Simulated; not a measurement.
# A run on Al3Cu that went wrong

Someone meant to compute Al3Cu with PBE, plane waves and PAW and wrote this input.

```yaml
crystal:
  lattice:
    - [2.7784054294, 0.0, 0.0]
    - [0.0, 2.7784054294, 0.0]
    - [0.0, 0.0, 7.51340341]
  atoms:
    - { symbol: Al, position: [0.0, 0.0, 0.5] }
    - { symbol: Al, position: [0.5, 0.5, 0.22611551] }
    - { symbol: Al, position: [0.5, 0.5, 0.77388449] }
    - { symbol: Cu, position: [0.0, 0.0, 0.0] }
basis:
  ecutwfc: 420
kpoints:
  mp_grid: { grid: [1, 1, 1] }
hamiltonian:
  xc: pbe
scf:
  occupations: { method: gaussian, width: 0.1 }
output:
  forces: true
  stress: true
  eigenvalues: true
```

Command:

```bash
dft run input.yaml --threads 1 --pin off --max-ram 2560MiB --backend cpu --events-out ev --progress --plain --runs-dir out
```

The program printed (HF is the Harris–Foulkes energy, dr2 the density residual in eV):

```text
Pseudopotential: Al, paw, valence charge 3, recommended cutoff 420 eV (normal)
Pseudopotential: Cu, paw, valence charge 19, recommended cutoff 420 eV (normal)
Crystal: 4 atoms, lattice volume = 58.000 Å³
Basis set: ecut = 420 eV, 1157 PW (Γ), exchange–correlation on 40×40×108 points (8 copies of the dense FFT grid, shifted against one another)
Bands: 18, of which v1, the nominal top of the filled ones, is band 14 counted from 1 (13 counted from 0)
Symmetry: 16 space group operations
Space group: P4/mmm (ITA 123), of the structure as read, at distance tolerance 3.9e-5 Å
k-points: 1
Initial density: superposition of atomic densities, corrected by the library's trained network
SCF iter   1: HF=-8250.381920 eV  Δρ=6.40e-2  dr2=3.77e0
SCF iter   2: HF=-8250.262896 eV  Δρ=1.08e-1  dr2=4.75e0
SCF iter   3: HF=-8249.262819 eV  Δρ=1.09e-2  dr2=7.76e-2
SCF iter   4: HF=-8249.243785 eV  Δρ=4.78e-3  dr2=7.49e-3
SCF iter   5: HF=-8249.242221 eV  Δρ=1.47e-3  dr2=7.25e-4
SCF iter   6: HF=-8249.242172 eV  Δρ=2.68e-4  dr2=3.48e-5
SCF iter   7: HF=-8249.242281 eV  Δρ=2.55e-5  dr2=2.28e-7
SCF iter   8: F=-8249.242281 eV  HF=-8249.242281 eV  Δρ=6.02e-6  dr2=1.64e-8
SCF 1 converged in 8 iterations: F = -8249.242281 eV  dr2 = 1.64e-8
SCF converged after 8 iterations
Free energy (F): -8249.242281 eV
E sigma→0 (E₀):  -8249.242281 eV
Fermi energy:    13.714231 eV
--- Forces (eV/Å), atoms counted from 1 ---
  atom   1  Al    -0.00000000     0.00000000     0.00000000
  atom   2  Al     0.00000000    -0.00000000    -4.82996847
  atom   3  Al     0.00000000    -0.00000000     4.82996847
  atom   4  Cu     0.00000000     0.00000000     0.00000000
--- Stress (GPa, compression-positive) ---
     -100.421736       0.000000       0.000000
        0.000000    -100.421736       0.000000
        0.000000       0.000000     170.174324
  P = ⅓ Tr σ = -10.2230 GPa (-102.230 kbar)
```

**Question.** Which fault does the input hold?
A. A Hubbard U on a species that isn't in the cell
B. A smearing that washes the moments out
C. Too few SCF iterations allowed
D. Spin-orbit coupling without non-collinear spin
E. One k-point for a metal

**Answer.** E. One point can't sample a Fermi surface. The cure is a converged mesh.

Mended input, as a difference:

```diff
 kpoints:
-  mp_grid: { grid: [1, 1, 1] }
+  mp_grid: { grid: [16, 16, 6] }
```

With the mended input the run converges and gives a largest force of 0.079 eV/Å, a pressure of 3.84 GPa. The faulty run's energy lay 2.81 eV per atom lower.

The mended run took 25 s on 1 thread of Intel(R) Xeon(R) Processor @ 2.50GHz (Skylake/Cascade Lake) (shared host), peak memory 0.46 GiB.